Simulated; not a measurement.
## MgO: vacancy hop by nudged elastic band

Launch command:

```bash
dft run input.yaml --threads 4 --pin off --max-ram 8192MiB --backend cpu --events-out ev --progress --plain --runs-dir out
```

The input file (plane waves):

```yaml
crystal:
  lattice:
    - [0.0, 4.28352056, 4.28352056]
    - [4.28352056, 0.0, 4.28352056]
    - [4.28352056, 4.28352056, 0.0]
  atoms:
    - { symbol: O, position: [0.24799121, 0.25198734, 0.2469908] }
    - { symbol: Mg, position: [0.00299997, 0.00124691, 0.50256212] }
    - { symbol: O, position: [0.24203123, 0.25017587, 0.75249336] }
    - { symbol: Mg, position: [0.00042839, 0.50622026, 0.00085224] }
    - { symbol: O, position: [0.25681054, 0.74831039, 0.24747267] }
    - { symbol: Mg, position: [0.00158668, 0.49837891, 0.5043073] }
    - { symbol: O, position: [0.24603393, 0.75232592, 0.74723584] }
    - { symbol: Mg, position: [0.50278937, 0.00191285, -0.00372876] }
    - { symbol: O, position: [0.75001276, 0.25564151, 0.25132723] }
    - { symbol: Mg, position: [0.50169713, -0.00569235, 0.50460987] }
    - { symbol: O, position: [0.74831173, 0.25083023, 0.74987935] }
    - { symbol: Mg, position: [0.50250992, 0.49589647, 0.00087907] }
    - { symbol: O, position: [0.74545326, 0.75539221, 0.25135253] }
    - { symbol: Mg, position: [0.49551776, 0.50792543, 0.49378709] }
    - { symbol: O, position: [0.75170825, 0.74829573, 0.75314223] }
kpoints:
  mp_grid: { grid: [3, 3, 3] }
magnetization:
  spin_polarized: false
scf:
  occupations: { method: fermi_dirac, width: 0.1 }
hamiltonian:
  pseudopotentials: { kind: paw }
  xc: pbe
basis:
  ecutwfc: 420
neb:
  images: 3
  relax_end_points: true
  climbing: true
  f_tol: 0.1
  max_iterations: 40
  order_check: false
  final_atoms:
    - { symbol: O, position: [0.24799121, 0.25198734, 0.2469908] }
    - { symbol: Mg, position: [0.00299997, 0.00124691, 0.50256212] }
    - { symbol: O, position: [0.24203123, 0.25017587, 0.75249336] }
    - { symbol: Mg, position: [0.00042839, 0.50622026, 0.00085224] }
    - { symbol: O, position: [0.25681054, 0.74831039, 0.24747267] }
    - { symbol: Mg, position: [-0.00144595, 0.00864914, 0.99973289] }
    - { symbol: O, position: [0.24603393, 0.75232592, 0.74723584] }
    - { symbol: Mg, position: [0.50278937, 0.00191285, -0.00372876] }
    - { symbol: O, position: [0.75001276, 0.25564151, 0.25132723] }
    - { symbol: Mg, position: [0.50169713, -0.00569235, 0.50460987] }
    - { symbol: O, position: [0.74831173, 0.25083023, 0.74987935] }
    - { symbol: Mg, position: [0.50250992, 0.49589647, 0.00087907] }
    - { symbol: O, position: [0.74545326, 0.75539221, 0.25135253] }
    - { symbol: Mg, position: [0.49551776, 0.50792543, 0.49378709] }
    - { symbol: O, position: [0.75170825, 0.74829573, 0.75314223] }
```

Origin of the cell: a database entry, scaled a little.

The cell is 2×2×2 cells of MgO with one Mg taken out; atom 6 (Mg) hops into the empty site, 2.98 Å away before the end points are relaxed. All atoms were shaken by about 0.02 Å first.

Output (shortened):

```
SCF iter   1: F=—  HF=-18020.790095 eV  Δρ=3.81e-3  dr2=9.67e-3  defer=51
SCF iter   2: F=—  HF=-18020.787295 eV  Δρ=1.47e-3  dr2=1.11e-3  defer=77
SCF iter   3: F=—  HF=-18020.787093 eV  Δρ=3.21e-4  dr2=1.60e-4  defer=77
SCF iter   4: F=—  HF=-18020.787080 eV  Δρ=1.35e-4  dr2=3.03e-5  defer=77
SCF iter   5: F=—  HF=-18020.787174 eV  Δρ=4.80e-5  dr2=2.75e-6  defer=77
SCF iter   6: F=—  HF=-18020.787174 eV  Δρ=1.30e-5  dr2=2.38e-7  defer=77
SCF iter   7: F=-18020.787174 eV  HF=-18020.787174 eV  Δρ=2.96e-6  dr2=1.12e-8
NEB iter   1: max|band force component| = 6.478e0 eV/Å  barrier→ = 4.2362 eV  barrier← = 4.2359 eV  Δτ_max = 0.0944 Å  (42 SCF iters)
NEB iter   2: max|band force component| = 3.403e0 eV/Å  barrier→ = 2.6359 eV  barrier← = 2.6357 eV  Δτ_max = 0.1009 Å  (26 SCF iters)
NEB iter   3: max|band force component| = 5.868e-1 eV/Å  barrier→ = 1.8654 eV  barrier← = 1.8652 eV  Δτ_max = 0.0495 Å  (26 SCF iters)
NEB iter   4: max|band force component| = 9.786e-2 eV/Å  barrier→ = 1.7606 eV  barrier← = 1.7603 eV  CI = image 2  Δτ_max = 0.0207 Å  (24 SCF iters)
NEB iter   5: max|band force component| = 7.403e-2 eV/Å  barrier→ = 1.7534 eV  barrier← = 1.7532 eV  CI = image 2  Δτ_max = 0.0000 Å  (7 SCF iters)
--- NEB band (5 images, 5 band iterations, 125 SCF iterations, 36 more in tests of the images' electronic states and relaxations of end points) ---
  forward barrier  = 1.753397 eV
  backward barrier = 1.753161 eV
  lagrangian_above_aufbau_ev (what the smearing adds, to first order; not taken off the barriers): saddle image -0.169579 eV, end points -0.212576 and -0.212347 eV
  climbing image's point = of an order that was not read
  energies are F+E_penalty+E_count in eV, relative to image 0
  image     s (Å)  Δ vs image 0  max|band force component| (eV/Å)
      0    0.0000      0.000000                                 —
      1    0.8026      0.744650                          7.348e-2
  *   2    1.6091      1.753397                          6.700e-2
      3    2.4152      0.745271                          7.403e-2
      4    3.2179      0.000236                                 —
```

The converged band:

```csv
image,path over all atoms (Å),ΔF (eV),Mg x,y,z (Å)
0,0.00,0.000,4.29,2.14,2.15
1,0.80,0.745,4.29,2.65,1.64
2,1.61,1.753,4.29,3.21,1.08
3,2.42,0.745,4.29,3.77,0.51
4,3.22,0.000,4.29,4.28,0.01
```

Relaxed start, forces in eV/Å:

```xyz
15
Lattice="0.000 4.284 4.284 4.284 0.000 4.284 4.284 4.284 0.000" Properties=species:S:1:pos:R:3:forces:R:3 pbc="T T T" image=0
O     2.148    2.141    2.146    0.001    0.002    0.001
Mg    2.148    2.141    0.005    0.001   -0.001   -0.005
O     4.290    4.283    2.238    0.000    0.003   -0.001
Mg    2.150    0.000    2.147   -0.007   -0.005   -0.003
O     4.290    2.233    4.288    0.001   -0.001   -0.002
Mg    4.290    2.143    2.146    0.002   -0.003    0.002
O     6.340    4.283    4.288    0.003   -0.001    0.002
Mg    0.007    2.140    2.145   -0.005    0.000    0.004
O     2.240    4.283    4.288   -0.004    0.003    0.001
Mg    2.147    4.283    2.146    0.006    0.003    0.000
O     4.290    6.333    4.288    0.001    0.005   -0.002
Mg    2.147    2.142    4.288    0.002   -0.004    0.002
O     4.290    4.283    6.337    0.001    0.003    0.003
Mg    4.290    4.284    4.288   -0.002   -0.003   -0.003
O     6.431    6.425    6.429    0.000   -0.001    0.001
```

Highest image (2), forces in eV/Å:

```xyz
15
Lattice="0.000 4.284 4.284 4.284 0.000 4.284 4.284 4.284 0.000" Properties=species:S:1:pos:R:3:forces:R:3 pbc="T T T" image=2
O     2.215    2.190    2.097    0.018    0.022   -0.022
Mg    1.997    2.069   -0.066    0.017   -0.016   -0.016
O     4.291    4.486    2.351    0.000   -0.067   -0.067
Mg    2.301    0.070    2.219   -0.018    0.015    0.015
O     4.291    2.267    4.415    0.000    0.043    0.044
Mg    4.290    3.211    1.076    0.000    0.000    0.000
O     6.499    4.233    4.338    0.018   -0.022    0.022
Mg    0.007    2.147    2.141    0.000   -0.007    0.008
O     2.083    4.232    4.338   -0.018   -0.021    0.022
Mg    1.996    4.354    2.219    0.018    0.015    0.015
O     4.291    6.220    4.085    0.000    0.066    0.066
Mg    2.301    2.069    4.217   -0.017   -0.016   -0.015
O     4.291    4.155    6.304    0.000   -0.043   -0.043
Mg    4.291    4.276    4.295    0.000    0.008   -0.008
O     6.366    6.474    6.381   -0.018    0.022   -0.022
```

Relaxed end, forces in eV/Å:

```xyz
15
Lattice="0.000 4.284 4.284 4.284 0.000 4.284 4.284 4.284 0.000" Properties=species:S:1:pos:R:3:forces:R:3 pbc="T T T" image=4
O     2.057    2.141    2.149    0.012   -0.010   -0.005
Mg    2.153    2.139    0.009   -0.014    0.005   -0.006
O     4.291    4.373    2.149    0.009   -0.001   -0.005
Mg    2.152   -0.002    2.147   -0.011    0.001    0.010
O     4.291    2.136    4.383    0.009    0.018   -0.014
Mg    4.291    4.280    0.008   -0.005    0.009    0.004
O     6.433    4.280    4.290   -0.002   -0.001   -0.011
Mg    0.008    2.140    2.148    0.001   -0.011   -0.002
O     2.150    4.282    4.289    0.004    0.000    0.017
Mg    2.146    4.285    2.149    0.012   -0.016   -0.014
O     4.292    6.424    4.197   -0.006   -0.009    0.008
Mg    2.149    2.140    4.289    0.007   -0.011    0.000
O     4.292    4.188    6.432   -0.010    0.014   -0.009
Mg    4.292    4.280    4.286    0.002   -0.004    0.014
O     6.525    6.422    6.430   -0.007    0.017    0.012
```

Barrier of this path: 1.75 eV forwards, 1.75 eV backwards, after 5 band iterations.

Caveats: no spin, though holes on the anions or broken bonds may carry moments; the k mesh is coarse if the cell is a metal; a small cell with a neutral vacancy and no spin, whose shape can make like sites unlike; the cell is held at a rescaled volume, and strain moves barriers; the hop was drawn among near neighbours and need not be the easiest path; few images and a loose tolerance, and neither the top nor the ends were tested for their order.

Time: 68 s on 4 threads of Intel(R) Xeon(R) Platinum 8488C (Sapphire Rapids) (shared host), peak memory 1.1 GiB, from the program's own first density.
